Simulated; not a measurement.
## How much do the gradients of SnS2 depend on the method?

Cell: a structure deposited in the COD whose atoms were relaxed with PBE, the cell held.

```
Sn S
1.0
     3.60500    0.00000    0.00000
    -1.80250    3.12202    0.00000
     0.00000    0.00000    5.46000
Sn S
1 2
Direct
  0.00000 0.00000 0.00000
  0.66667 0.33333 0.72870
  0.33333 0.66667 0.27130
```

Atom numbers follow the list; atoms alike are taken as one site, whose name carries the number of the first.

First run. All values are calculated (DFT, PBE, plane waves and PAW, scalar-relativistic, 420 eV cutoff, Γ-centred 14×14×8 k-points, Fermi–Dirac smearing 0.02 eV), not measured.

```tsv
site	atom	V_zz (10²¹ V/m²)	η
Sn	1	0.77	0.00
S	2	-3.40	0.00
```

Second run. The same atoms and settings, except that the functional is r2SCAN and the cutoff is 500 eV.

Problem. Given the first result, estimate the second.

Solution. 

| site | atom | V_zz | η | change of V_zz |
| --- | --- | --- | --- | --- |
| Sn | 1 | 0.73 | 0.00 | -0.04 |
| S | 2 | -3.58 | 0.00 | -0.18 |

The largest change of V_zz is on S, from -3.40 to -3.58. In per cent, |V_zz| changes by -5 on Sn, +5 on S (all sites that start above 0.5). Isomer shifts (Sn against SnO₂, from the density at the nucleus and a line fitted to measured compounds for each functional; the lines scatter by about 0.1 mm/s, so smaller changes between functionals mean little): Sn 1.06 → 1.07 mm/s.

For the first run: At this cell the PBE pressure is 7 GPa, so with PBE the cell would grow if it were relaxed. Without spin–orbit coupling (the program notes it for Sn) the gradients can shift by some per cent, and by up to a factor of two, as the program warns.
For the second run: At this cell the r2SCAN pressure is 5 GPa, so with r2SCAN the cell would grow if it were relaxed. The largest force is 0.3 eV/Å, so the atoms aren't at the calculated equilibrium and relaxing them would move these values. Without spin–orbit coupling (the program notes it for Sn) the gradients can shift by some per cent, and by up to a factor of two, as the program warns. With these PAW files V_zz is typically within 2 to 3 % of all-electron values, but misses above 10 % occur on Sn.

Cost: of two timed runs behind this (inputs of 3 atoms), the shorter needed 13 s of wall time and the longer 19 s, on one thread of Intel Xeon 6975P-C (Granite Rapids). Launch command: `dft run input.yaml --threads 1 --pin off --max-ram 3072MiB --backend cpu --events-out ev --progress --plain --runs-dir out`. The hosts were shared, and the program was a development build.
